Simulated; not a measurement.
CoIr (P-6m2); spiral at 0 of the way from Γ to M, locally collinear functional.

```
CELL_PARAMETERS angstrom
2.67464 0.00000 0.00000
-1.33732 2.31631 0.00000
0.00000 0.00000 4.10252
ATOMIC_POSITIONS crystal
Co 0.00000 0.00000 0.00000
Ir 0.66667 0.33333 0.50000
```

The source of the geometry is a structure from the Materials Project; atoms and cell stay fixed.

Functional, mesh and filling: PBE, 20×20×8 k mesh, Fermi–Dirac smearing of 0.05 eV. PAW means the program on its default frozen-core files. Site moments are integrated in spheres about the atoms. Start moments (μB): Co1 1.6, Ir2 0.3.

Iteration by iteration:

```csv
iteration,Harris–Foulkes energy less the last (meV),density residual (eV),∫|m| (μB)
1,-608.159,9.5e+00,1.1502
2,-6849.436,8.9e+01,1.7536
3,12.342,1.4e-01,1.6906
4,14.937,3.3e-02,1.6570
5,10.942,4.0e-02,1.7366
6,15.877,1.8e-03,1.7483
7,9.326,6.4e-04,1.7660
8,6.426,1.4e-04,1.7931
9,4.880,5.9e-05,1.8108
10,3.462,3.2e-04,1.8286
11,2.621,1.5e-06,1.8382
12,1.865,1.3e-04,1.8513
13,1.426,6.8e-06,1.8600
14,1.062,1.4e-06,1.8675
15,0.789,1.6e-04,1.8777
16,0.437,1.7e-03,1.8737
17,-0.717,1.9e-02,1.9094
18,0.397,1.3e-05,1.8846
19,0.273,4.7e-05,1.8892
20,0.037,5.8e-05,1.9092
21,-0.120,5.2e-05,1.9250
22,-0.044,4.4e-06,1.9307
23,-0.024,1.6e-06,1.9345
24,0.006,9.5e-08,1.9336
25,-0.002,8.9e-08,1.9335
26,0.000,1.3e-08,1.9332
27,-0.003,7.7e-08,1.9332
28,-0.001,1.8e-08,1.9330
29,0.001,3.4e-08,1.9329
30,-0.004,1.1e-06,1.9326
31,0.000,4.0e-08,1.9324
32,-0.004,2.1e-06,1.9329
33,0.000,6.0e-09,1.9327
34,0.000,1.9e-09,1.9327
35,0.001,5.5e-09,1.9326
36,0.000,2.9e-09,1.9327
37,-0.001,1.3e-08,1.9326
38,0.000,2.1e-08,1.9327
```

Site moments (μB): Co1 1.59, Ir2 0.26. Cell moment 1.81 μB in the turning frame.

The runs typed with the search for lower states off end where their start leads. Spin–orbit coupling is left out although heavy atoms are present. A run ended with its magnetisation residual over the threshold. The magnetic state is the one that this cell and start allow. It needn't be the compound's measured order, which may need a larger cell or be absent.

The run behind this (2 atoms in its input) needed 65 s on 2 threads of Intel Xeon 6975P-C (Granite Rapids), with a peak memory of 0.71 GiB. Launch command: `dft run input.yaml --threads 2 --pin off --max-ram 5120MiB --backend cpu --events-out ev --progress --plain --runs-dir out`. The host was shared, and the program was a development build.
